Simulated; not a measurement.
## SrHfO$_{3}$: vacancy migration on the O sublattice

Computed with DFT PBE, scalar-relativistic, plane waves, PAW. The runs took a 420 eV cutoff, a Γ-centred 4×4×4 mesh and Gaussian smearing (0.05 eV). Spin–orbit coupling is left out, which can shift energies with elements as heavy as these. No spin polarisation.

The perfect supercell:

```cif
data_structure
_symmetry_space_group_name_H-M 'P 1'
_symmetry_Int_Tables_number 1
_cell_length_a 7.1886
_cell_length_b 7.1886
_cell_length_c 7.1886
_cell_angle_alpha 109.471
_cell_angle_beta 109.471
_cell_angle_gamma 109.471
_cell_volume 285.96
loop_
_atom_site_label
_atom_site_type_symbol
_atom_site_fract_x
_atom_site_fract_y
_atom_site_fract_z
_atom_site_occupancy
Sr1 Sr 0.00000 0.50000 0.50000 1
Sr2 Sr 0.50000 0.00000 0.50000 1
Sr3 Sr 0.50000 0.50000 0.00000 1
Sr4 Sr 0.00000 0.00000 0.00000 1
Hf1 Hf 0.50000 0.50000 0.50000 1
Hf2 Hf 0.00000 0.00000 0.50000 1
Hf3 Hf 0.00000 0.50000 0.00000 1
Hf4 Hf 0.50000 0.00000 0.00000 1
O1 O 0.25000 0.25000 0.50000 1
O2 O 0.75000 0.75000 0.50000 1
O3 O 0.75000 0.25000 0.00000 1
O4 O 0.25000 0.75000 0.00000 1
O5 O 0.50000 0.75000 0.75000 1
O6 O 0.00000 0.25000 0.75000 1
O7 O 0.00000 0.75000 0.25000 1
O8 O 0.50000 0.25000 0.25000 1
O9 O 0.25000 0.50000 0.25000 1
O10 O 0.75000 0.00000 0.25000 1
O11 O 0.75000 0.50000 0.75000 1
O12 O 0.25000 0.00000 0.75000 1
```

Atom 9 (O) is removed, leaving a vacancy of charge +2 (uniform background), and atom 16 jumps 2.93 Å into it. The vacancy and the half-way point are each relaxed at fixed cell, keeping their symmetry. The supercell is small.

Task: How high does the half-way point lie?

Result: 0.74 eV above the relaxed vacancy, with the jumping atom 0.34 Å off the straight line. This is the barrier if that point is a first-order saddle, which wasn't checked.

Cost: 2 runs of about 23 core-minutes in all, on Arm Neoverse V1 (shared hosts).